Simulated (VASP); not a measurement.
# Ti2C (R-3m) in VASP: reference runs

Aim: a first look at Ti2C with PBE, on the cell as given.

Everything below comes from runs of VASP 6.6.1. Logs are shortened: lines on timing, memory, paths and dates and some standing lists are left out, and cuts for length are marked.

## (1) The crystal as given

Symmetry: R-3m, No. 166, trigonal system. The conventional cell has a = 3.081 Å, b = 3.081 Å, c = 14.441 Å, α = 90.00°, β = 90.00°, γ = 120.00°. Around Ti (site symmetry 3m) lie 3 C at 2.11 Å. C (site symmetry -3m) has 6 Ti at 2.11 Å as nearest neighbours.

The cell comes from a database or a generator and needn't be the stable form of this composition.

## (2) Single point, PBE

INCAR

```
PREC = Accurate
ENCUT = 520
EDIFF = 1E-7
ISMEAR = -1
SIGMA = 0.05
LREAL = F
LASPH = T
NELM = 60
ALGO = Normal
ISIF = 2
LWAVE = F
LCHARG = T
GGA = PE
LELF = T
LVHAR = T
NBANDS = 21
```

KPOINTS

```
Automatic mesh
0
Gamma
  10 10 10
```

POSCAR

```
Ti2C
1.0
    1.5406981810      0.8895225095      4.8137698526
   -1.5406981810      0.8895225095      4.8137698526
    0.0000000000     -1.7790450191      4.8137698526
Ti C
2 1
Direct
    0.7545021700      0.7545021700      0.7545021700
    0.2454978300      0.2454978300      0.2454978300
    0.5000000000      0.5000000000      0.5000000000
```

Potentials or basis: VASP PAW PBE potentials, release 64 (Ti_sv, C).

Started as:

```console
$ cat potpaw_PBE.64/Ti_sv/POTCAR potpaw_PBE.64/C/POTCAR > POTCAR
$ mpirun -np 1 vasp_std > vasp.out
```

OUTCAR:

```text
PREC = Accurate
   ENCUT = 520
   EDIFF = 1E-7
   ISMEAR = -1
   LREAL = F
   LASPH = T
   NELM = 60
   ISIF = 2
   GGA = PE

 ion  position               nearest neighbor table
   1  0.755  0.755  0.755-   3 2.11   3 2.11   3 2.11   2 2.89   2 2.89   2 2.89
   2  0.245  0.245  0.245-   3 2.11   3 2.11   3 2.11   1 2.89   1 2.89   1 2.89
   3  0.500  0.500  0.500-   2 2.11   2 2.11   1 2.11   1 2.11   2 2.11   1 2.11

  LATTYP: Found a trigonal (rhomboedric) cell.
 ALAT       =     5.1319958470
 COS(alpha) =     0.8197428323

  Lattice vectors:

 A1 = (   1.5406981810,   0.8895225095,   4.8137698526)
 A2 = (  -1.5406981810,   0.8895225095,   4.8137698526)
 A3 = (   0.0000000000,  -1.7790450191,   4.8137698526)

Analysis of symmetry for initial positions (statically):
=====================================================================
 Subroutine PRICEL returns:
 Original cell was already a primitive cell.

 Routine SETGRP: Setting up the symmetry group for a
 trigonal (rhombohedral) supercell.

 Subroutine GETGRP returns: Found 12 space group operations
 (whereof 12 operations were pure point group operations)
 out of a pool of 12 trial point group operations.

The static configuration has the point symmetry D_3d.

Analysis of symmetry for dynamics (positions and initial velocities):
=====================================================================
 Subroutine PRICEL returns:
 Original cell was already a primitive cell.

 Routine SETGRP: Setting up the symmetry group for a
 trigonal (rhombohedral) supercell.

 Subroutine GETGRP returns: Found 12 space group operations
 (whereof 12 operations were pure point group operations)
 out of a pool of 12 trial point group operations.

The dynamic configuration has the point symmetry D_3d.

 Subroutine INISYM returns: Found 12 space group operations
 (whereof 12 operations are pure point group operations),
 and found     1 'primitive' translations

----------------------------------------------------------------------------------------

                                     Primitive cell

  volume of cell :      39.5832

  direct lattice vectors                    reciprocal lattice vectors
     1.540698181  0.889522510  4.813769853     0.324528195  0.187366441  0.069245798
    -1.540698181  0.889522510  4.813769853    -0.324528195  0.187366441  0.069245798
     0.000000000 -1.779045019  4.813769853     0.000000000 -0.374732882  0.069245798

  length of vectors
     5.131995847  5.131995847  5.131995847     0.381077044  0.381077044  0.381077044

  position of ions in fractional coordinates (direct lattice)
     0.754502170  0.754502170  0.754502170
     0.245497830  0.245497830  0.245497830
     0.500000000  0.500000000  0.500000000

  ion indices of the primitive-cell ions
   primitive index   ion index
                 1           1
                 2           2
                 3           3

----------------------------------------------------------------------------------------

 KPOINTS: Automatic mesh

Automatic generation of k-mesh.
 Grid dimensions read from file:
 generate k-points for:   10   10   10

 Generating k-lattice:

  Cartesian coordinates                     Fractional coordinates (reciprocal lattice)
     0.032452820  0.018736644  0.006924580     0.100000000 -0.000000000 -0.000000000
    -0.032452820  0.018736644  0.006924580    -0.000000000  0.100000000 -0.000000000
     0.000000000 -0.037473288  0.006924580     0.000000000  0.000000000  0.100000000

  Length of vectors
     0.038107704  0.038107704  0.038107704

  Shift w.r.t. Gamma in fractional coordinates (k-lattice)
     0.000000000  0.000000000  0.000000000

 Subroutine IBZKPT returns following result:
 ===========================================

 Found    116 irreducible k-points:

 Following reciprocal coordinates:
            Coordinates               Weight
  0.000000  0.000000  0.000000      1.000000
  0.100000  0.000000 -0.000000      6.000000
  0.200000  0.000000 -0.000000      6.000000
  0.300000  0.000000 -0.000000      6.000000
  0.400000  0.000000 -0.000000      6.000000
  0.500000  0.000000 -0.000000      3.000000
[... 16 lines left out ...]
  0.300000  0.300000 -0.000000      6.000000
  0.400000  0.300000 -0.000000     12.000000
 [... further k-points ...]
   k-points           NKPTS =    116   k-points in BZ     NKDIM =    116   number of bands    NBANDS=     21
   number of dos      NEDOS =    301   number of ions     NIONS =      3
   total plane-waves  NPLWV =  64000
   dimension x,y,z NGX =    40 NGY =   40 NGZ =   40
   dimension x,y,z NGXF=    80 NGYF=   80 NGZF=   80
   ions per type =               2   1
   NGX,Y,Z   is equivalent  to a cutoff of  12.96, 12.96, 12.96 a.u.
   NGXF,Y,Z  is equivalent  to a cutoff of  25.92, 25.92, 25.92 a.u.
 SYSTEM =  unknown system
   PREC   = accura    normal or accurate (medium, high low for compatibility)
   ISTART =      0    job   : 0-new  1-cont  2-samecut
   ICHARG =      2    charge: 1-file 2-atom 10-const
   ISPIN  =      1    spin polarized calculation?
   LNONCOLLINEAR =      F non collinear calculations
   LSORBIT =      F    spin-orbit coupling
   LASPH  =      T    aspherical Exc in radial PAW
   ENCUT  =  520.0 eV  38.22 Ry    6.18 a.u.   9.54  9.54  9.54*2*pi/ulx,y,z
   NELM   =     60;   NELMIN=  2; NELMDL= -5     # of ELM steps
   EDIFF  = 0.1E-06   stopping-criterion for ELM
   LREAL  =      F    real-space projection
   EDIFFG = 0.1E-05   stopping-criterion for IOM
   NSW    =      0    number of steps for IOM
   IBRION =     -1    ionic relax: 0-MD 1-quasi-New 2-CG
   NFREE  =      0    steps in history (QN), initial steepest desc. (CG)
   ISIF   =      2    stress and relaxation
   ISYM   =      2    0-nonsym 1-usesym 2-fastsym
   POTIM  = 0.5000    time-step for ionic-motion
   TEBEG  =    0.0;   TEEND  =   0.0 temperature during run
   PSTRESS=    0.0 pullay stress
   NELECT =      28.0000    total number of electrons
   NUPDOWN=      -1.0000    fix difference up-down
   EMIN   =  10.00;   EMAX   =-10.00  energy-range for DOS
   EFERMI =   0.00;   METHOD = LEGACY
   ISMEAR =    -1;   SIGMA  =   0.05  broadening in eV -4-tet -1-fermi 0-gaus
   EFERMI_NEDOS =   21; number of points for ismear=-14 and -15
   IALGO  =     38    algorithm
   IMIX   =      4    mixing-type and parameters
     AMIX     =   0.40;   BMIX     =  1.00
     AMIX_MAG =   1.60;   BMIX_MAG =  1.00
  volume/ion in A,a.u.               =      13.19        89.04
  Fermi-wavevector in a.u.,A,eV,Ry     =   1.458670  2.756487 28.949376  2.127719
  Thomas-Fermi vector in A             =   2.575328
   LORBIT       =      0    0 simple, 1 ext, 2 COOP (PROOUT), +10 PAW based schemes
   GGA     = PE    functional components
   LHFCALC =     F    Hartree Fock is set to
   AEXX    =    0.0000 exact exchange contribution
   IVDW    =     0    specifies the selected vdW correction
   LEPSILON=     F    determine dielectric tensor
   LRPA    =     F    only Hartree local field effects (RPA)
 non-spin polarized calculation
  energy-cutoff  :      520.00
  volume of cell :       39.58
 maximum number of plane-waves:      1079
 NGX is ok and might be reduce to    40
   NGX = 19   NGY = 19   NGZ = 19

 number of electron      28.0000004 magnetization

 Free energy of the ion-electron system (eV)
  ---------------------------------------------------
  ext. energy  EPLUGINS =         0.00000000
  ---------------------------------------------------
  free energy    TOTEN  =       -26.83757556 eV

  energy without entropy =      -26.82008960  energy(sigma->0) =      -26.82883258

 E-fermi :   8.3851     XC(G=0): -11.8250

 val. band max:        8.3781857006   @ k =  -0.4000   0.5000   0.4000
 cond. band min:       8.4184880845   @ k =   0.3000   0.2000   0.1000
 fundamental gap:      0.0403023840
 Fermi energy:         8.3851492777

 k-point     1 :       0.0000    0.0000    0.0000
  band No.  band energies     occupation
      1     -48.3843      2.00000
      2     -48.2841      2.00000
      3     -24.9562      2.00000
      4     -24.4396      2.00000
      5     -24.4396      2.00000
      6     -24.3973      2.00000
[... 13 lines left out ...]
     20      11.3572      0.00000
     21      12.4135      0.00000

 k-point     2 :       0.1000    0.0000   -0.0000
  band No.  band energies     occupation
      1     -48.3778      2.00000
      2     -48.2824      2.00000
      3     -24.9392      2.00000
      4     -24.4733      2.00000
      5     -24.4471      2.00000
      6     -24.4034      2.00000
[... 13 lines left out ...]
     20      11.4206      0.00000
     21      12.5896      0.00000

 k-point     3 :       0.2000    0.0000   -0.0000
  band No.  band energies     occupation
      1     -48.3601      2.00000
      2     -48.2786      2.00000
      3     -24.8925      2.00000
      4     -24.5573      2.00000
      5     -24.4800      2.00000
      6     -24.4668      2.00000
[... 13 lines left out ...]
     20      11.6184      0.00000
     21      13.0182      0.00000

 k-point     4 :       0.3000    0.0000   -0.0000
  band No.  band energies     occupation
      1     -48.3361      2.00000
      2     -48.2759      2.00000
      3     -24.8294      2.00000
      4     -24.6584      2.00000
      5     -24.5755      2.00000
      6     -24.4910      2.00000
[... 13 lines left out ...]
     20      11.6879      0.00000
     21      13.5003      0.00000

 k-point     5 :       0.4000    0.0000   -0.0000
  band No.  band energies     occupation
      1     -48.3122      2.00000
      2     -48.2781      2.00000
      3     -24.7864      2.00000
      4     -24.7317      2.00000
      5     -24.6286      2.00000
      6     -24.5214      2.00000
[... 13 lines left out ...]
     20      11.6939      0.00000
     21      12.6804      0.00000

 k-point     6 :       0.5000    0.0000   -0.0000
  band No.  band energies     occupation
      1     -48.2985      2.00000
      2     -48.2835      2.00000
      3     -24.7931      2.00000
      4     -24.7477      2.00000
      5     -24.6131      2.00000
      6     -24.5667      2.00000
[... 13 lines left out ...]
     20      11.8750      0.00000
     21      11.9532      0.00000

 k-point     7 :       0.1000    0.1000   -0.0000
  band No.  band energies     occupation
      1     -48.3772      2.00000
      2     -48.2830      2.00000
      3     -24.9362      2.00000
      4     -24.4698      2.00000
      5     -24.4515      2.00000
      6     -24.4151      2.00000
[... 13 lines left out ...]
     20      11.4308      0.00000
     21      12.5963      0.00000
[... 291 lines left out ...]
      1     -48.2931      2.00000
      2     -48.2823      2.00000
      3     -24.7662      2.00000
      4     -24.7497      2.00000
      5     -24.6571      2.00000
      6     -24.5987      2.00000
[... 13 lines left out ...]
     20      12.2658      0.00000
     21      13.2011      0.00000

 k-point    21 :      -0.3000    0.2000    0.0000
  band No.  band energies     occupation
      1     -48.3071      2.00000
      2     -48.2750      2.00000
      3     -24.7786      2.00000
      4     -24.7179      2.00000
      5     -24.6609      2.00000
      6     -24.5720      2.00000
[... 13 lines left out ...]
     20      12.7031      0.00000
     21      12.9454      0.00000

 k-point    22 :      -0.2000    0.2000    0.0000
  band No.  band energies     occupation
      1     -48.3268      2.00000
      2     -48.2728      2.00000
      3     -24.8167      2.00000
      4     -24.6499      2.00000
      5     -24.6448      2.00000
      6     -24.5088      2.00000
[... 13 lines left out ...]
     20      12.8359      0.00000
     21      12.9290      0.00000

 k-point    23 :       0.3000    0.3000   -0.0000
  band No.  band energies     occupation
      1     -48.3351      2.00000
      2     -48.2769      2.00000
      3     -24.8541      2.00000
      4     -24.7074      2.00000
      5     -24.5376      2.00000
      6     -24.5177      2.00000
[... 13 lines left out ...]
     20      11.6747      0.00000
     21      12.8554      0.00000

 k-point    24 :       0.4000    0.3000   -0.0000
  band No.  band energies     occupation
      1     -48.3212      2.00000
      2     -48.2758      2.00000
      3     -24.8418      2.00000
      4     -24.7639      2.00000
      5     -24.5721      2.00000
      6     -24.5213      2.00000
[... 13 lines left out ...]
     20      12.1229      0.00000
     21      12.8659      0.00000

 [... further k-points ...]

------------------------ aborting loop because EDIFF is reached ----------------------------------------

  FORCE on cell =-STRESS in cart. coord.  units (eV):
  Direction    XX          YY          ZZ          XY          YZ          ZX
  --------------------------------------------------------------------------------------
  -------------------------------------------------------------------------------------
  Total        0.1551287      0.1551287      0.2290843      0.0000000     -0.0000000     -0.0000000
  in kB        6.2790189      6.2790189      9.2724551      0.0000000     -0.0000000     -0.0000000
  external PRESSURE =       7.2768309 kB  Pullay stress =       0.0000000 kB

 VOLUME and BASIS-vectors are now :
 -----------------------------------------------------------------------------
  energy-cutoff  :      520.00
  volume of cell :       39.58
      direct lattice vectors                 reciprocal lattice vectors
     1.540698181  0.889522510  4.813769853     0.324528195  0.187366441  0.069245798
    -1.540698181  0.889522510  4.813769853    -0.324528195  0.187366441  0.069245798
     0.000000000 -1.779045019  4.813769853     0.000000000 -0.374732882  0.069245798

 POSITION                                       TOTAL-FORCE (eV/Angst)
 -----------------------------------------------------------------------------------
      0.00000     -0.00000     10.89600         0.000000      0.000000     -0.043090
      0.00000     -0.00000      3.54531         0.000000     -0.000000      0.043090
      0.00000     -0.00000      7.22065         0.000000     -0.000000      0.000000
 -----------------------------------------------------------------------------------
    total drift:                                0.000000      0.000000     -0.000000

  FREE ENERGIE OF THE ION-ELECTRON SYSTEM (eV)
  ---------------------------------------------------
  free  energy   TOTEN  =       -26.8375755557 eV

  energy  without entropy=      -26.8200895983  energy(sigma->0) =      -26.82883258
```

Wall time 5.6 min (1 thread of Intel Xeon Platinum 8375C at 2.90GHz (Ice Lake), shared host); peak memory 0.28 GiB.

Results:

| Quantity | Value |
| --- | --- |
| Free energy | -26.8376 eV |
| Pressure | 0.7 GPa |
| Largest force | 0.043 eV/Å |
| Band gap on the k mesh | none (metal or under the smearing width) |

Forces on the atoms (eV/Å):
```
Ti   0.000  0.000 -0.043
Ti   0.000  0.000  0.043
C    0.000  0.000  0.000
```
